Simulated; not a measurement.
Crystal: BaAs2Rh2.

```xyz
5
Lattice="-2.0306 2.0306 6.5302 2.0306 -2.0306 6.5302 2.0306 2.0306 -6.5302" Properties=species:S:1:pos:R:3 pbc="T T T"
Ba    0.0000    0.0000    0.0000
Rh    2.0306    0.0000    3.2651
Rh    0.0000    2.0306    3.2651
As    0.0000    0.0000    8.4270
As    0.0000    0.0000    4.6333
```

The cell is a database's computed one.

- Program: an electronic-structure code
- Task: relaxation of cell and atoms
- Functional: RPBE
- Potentials or basis: built-in PAW
- Cutoff: 420 eV (not typed: the program's choice for these potentials)
- k mesh: 9 × 9 × 9
- Occupations: fermi-dirac, width 0.05 eV
- Spin: no spin polarisation

At the start: volume 21.54 Å³/atom.

Q: How do energy, volume and symmetry change on relaxing?

A: It ends after 5 steps and the volume is 22.31 Å³/atom (+3.6 %); space group I4/mmm (No. 139, to 0.05 Å).

Step by step:
```tsv
step	energy change (eV)	largest force (eV/Å)	volume (Å³)
1	0.0000	0.4976	107.71
2	-0.0476	0.0228	112.54
3	-0.0498	0.0117	111.57
4	-0.0498	0.0010	111.53
5	-0.0509	0.0014	111.53
```

Final structure:
```
CELL_PARAMETERS angstrom
-2.06191 2.06191 6.55846
2.06191 -2.06191 6.55846
2.06191 2.06191 -6.55846
ATOMIC_POSITIONS crystal
Ba 0.00000 0.00000 0.00000
Rh 0.25000 0.75000 0.50000
Rh 0.75000 0.25000 0.50000
As 0.64469 0.64469 0.00000
As 0.35531 0.35531 0.00000
```

Caveat: the plane-wave basis is chosen anew once the cell has moved, so the energies of steps on either side of that aren't comparable; the PAW data sets come from PBE, with cores solved anew for the run's functional, which leaves a small shift of forces and pressure.

Time and hardware: the RPBE cell relaxation behind this (5 atoms in its input) took 51 s (wall time) on 2 threads of Intel Xeon Platinum 8259CL (Skylake/Cascade Lake), with a peak memory of 0.68 GiB. The command was `dft run input.yaml --threads 2 --pin off --max-ram 5632MiB --backend cpu --events-out ev --progress --plain --runs-dir out`. The host was shared, and the program was a development build.
